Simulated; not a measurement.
Method: DFT PBE, scalar-relativistic, plane waves, PAW. Settings: cutoff 420 eV, Γ-centred meshes spaced at most about 0.3 Å⁻¹, and about 0.25 Å⁻¹ or finer for metals (2π included), Gaussian smearing. No spin polarisation.

These are static total energies at zero pressure.

Two relaxed structures of Si2W:

A.

```yaml
crystal:
  lattice:
    - [-1.61457, 1.61457, 3.93347]
    - [1.61457, -1.61457, 3.93347]
    - [1.61457, 1.61457, -3.93347]
  atoms:
    - { symbol: Si, position: [0.33457, 0.33457, 0.00000] }
    - { symbol: Si, position: [0.66543, 0.66543, 0.00000] }
    - { symbol: W, position: [0.00000, 0.00000, 0.00000] }
```

B.

```yaml
crystal:
  lattice:
    - [6.43899, 0.00000, 0.00000]
    - [0.00000, 6.65721, 0.00000]
    - [0.00000, 0.00000, 2.72775]
  atoms:
    - { symbol: Si, position: [0.22994, 0.77092, 0.50000] }
    - { symbol: Si, position: [0.72994, 0.72908, 0.00000] }
    - { symbol: Si, position: [0.77006, 0.22908, 0.50000] }
    - { symbol: Si, position: [0.27006, 0.27092, 0.00000] }
    - { symbol: W, position: [0.50000, 0.50000, 0.50000] }
    - { symbol: W, position: [0.00000, 0.00000, 0.00000] }
```

Question: Which form is favoured at zero pressure, and by what margin per atom?

Answer: A is lower, by 0.76 eV/atom. A has space group I4/mmm (No. 139), 13.7 Å³/atom and no gap on its mesh; B has space group Pnnm (No. 58), 19.5 Å³/atom and no gap. Counting Si atoms around W (those within 1.25 times the shortest such distance or 1.15 times the sum of covalent radii), A has W 10 and B has W 6. The denser one is the lower, and pressure would at first widen the difference. Origin: A, reached from a cell as deposited in COD, among other starts; B, invented. Shaken at random and relaxed again, A came back. Checks on A: no imaginary mode at Γ (other wave vectors untested).

These runs have no spin–orbit coupling, which can matter for W. Cells without such a test can be saddle points.
